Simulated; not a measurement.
**InHg under changes of volume**

One of the cells (24.344 Å³/atom); the others are scaled copies at fixed shape and fractional positions:

```
Hg In
1.0
     1.79600    1.03692    4.35733
    -1.79600    1.03692    4.35733
     0.00000   -2.07384    4.35733
Hg In
1 1
Direct
  0.00000 0.00000 0.00000
  0.50000 0.50000 0.50000
```

```yaml
Program: an electronic-structure code
Functional: PBE
Potentials_or_basis: all-electron LAPW, scalar-relativistic
Cutoff: 238 eV (chosen from the basis error)
Basis_error_allowed: 0.0005 eV/atom
k_mesh: 9 × 9 × 9
Occupations: fermi-dirac, width 0.05 eV
Spin: no spin polarisation
```

| volume (Å³/atom) | energy over the lowest point (meV/atom) | pressure (GPa) |
| --- | --- | --- |
| 22.883 | 84.26 | 8.2 |
| 23.370 | 61.57 | 6.8 |
| 23.857 | ? | ? |
| 24.344 | 27.82 | 4.5 |
| 24.831 | 15.75 | 3.5 |
| 25.318 | 6.58 | 2.6 |
| 25.805 | 0.00 | 1.8 |

Question: What does the run at 23.857 Å³/atom give?

Answer: Energy over the lowest point 43.00 meV/atom; pressure 5.5 GPa.

Worked out: A Birch-Murnaghan fit of order 3 (a polynomial in V^(-2/3)) to the other rows has no minimum within the range. It gives 42.92 meV/atom at 23.857 Å³/atom, against the run's 43.00, and -dE/dV = 5.5 GPa, against 5.5.

Energies are extrapolated to zero smearing.

The runs don't all hold the same shells in valence.

Cost: 7 timed runs behind this (PBE single point; inputs of 2 atoms) took 32 to 37 s of wall time each (median 32 s), on one thread of Arm Neoverse V1. Launch command: `dft run input.yaml --threads 1 --pin off --max-ram 3072MiB --backend cpu --events-out ev --progress --plain --runs-dir out`. The hosts were shared, and the program was a development build.
